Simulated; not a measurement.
# Relaxing Zr2Ni

The calculation used DFT PBE, scalar-relativistic, plane waves, PAW. Cutoff 420 eV, Γ-centred k mesh, Gaussian smearing, no spin polarisation in the final step.

This is the end of a relaxation of cell and atoms.

```
CELL_PARAMETERS angstrom
-3.24946 3.24946 2.62100
3.24946 -3.24946 2.62100
3.24946 3.24946 -2.62100
ATOMIC_POSITIONS crystal
Zr 0.66342 0.16342 0.82683
Zr 0.16342 0.33658 0.50000
Zr 0.33658 0.83658 0.17317
Zr 0.83658 0.66342 0.50000
Ni 0.25000 0.25000 0.00000
Ni 0.75000 0.75000 0.00000
```

Formation energies are uncorrected and refer to the elements' standard structures at the same level.

(1) What space group does it have?

(2) What is its formation energy per atom?

(3) Is it a metal?

Answers

(1) I4/mcm (No. 140). Conventional cell: a = 6.499 Å, c = 5.242 Å. Around Zr lie 4 Ni at 2.76 Å, 3 Zr at 3.00–3.07 Å and 8 Zr at 3.37–3.44 Å; Ni is coordinated by 2 Ni at 2.62 Å and 8 Zr at 2.76 Å.

(2) -0.34 eV/atom.

(3) Yes, bands cross the Fermi level on the 10×10×10 mesh.

The final run used a 10×10×10 mesh on its 6-atom cell and 0.10 eV smearing. The k mesh leaves about 4 meV/atom of noise in metals.

Cost: 2 runs of about 1.3 core-minutes in all, on Intel Xeon 6975P-C (Granite Rapids) (shared hosts).